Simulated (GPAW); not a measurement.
**HgS: equation of state with revPBE+D4**

Crystal: HgS.

```
CELL_PARAMETERS angstrom
0.00000 2.92585 2.92585
2.92585 0.00000 2.92585
2.92585 2.92585 0.00000
ATOMIC_POSITIONS crystal
Hg 0.00000 0.00000 0.00000
S 0.75000 0.75000 0.75000
```

Measurements of this composition are mostly on another form, of space group No. 152.

| Item | Value |
| --- | --- |
| Program | GPAW 26.7.0 |
| Task | equation of state |
| Functional | revPBE |
| Dispersion | D4 |
| Potentials or basis | the program's PAW data sets (release 1.2.1) made for this functional |
| Cutoff | 600 eV |
| Basis | pw |
| k mesh | 6 × 6 × 6 |
| Occupations | fermi-dirac, width 0.05 eV |
| Spin | no spin polarisation |

```yaml
Equilibrium_volume: 26.08 Å³/atom
Bulk_modulus: 55 GPa
Pressure_derivative_of_the_bulk_modulus: 5.0
```

Energy against volume, from the lowest point:
```csv
volume (Å³/atom),energy (meV/atom)
23.544,51.59
24.045,31.83
24.546,17.33
25.047,7.51
25.548,1.88
26.049,0.00
26.550,1.40
```

Run time: 60 s on 1 thread of Arm Neoverse V2, with other jobs on the host, peak memory 0.23 GiB.

Spin-orbit coupling is left out, which matters for the levels of Hg. Zero-point motion and thermal expansion aren't in these numbers.
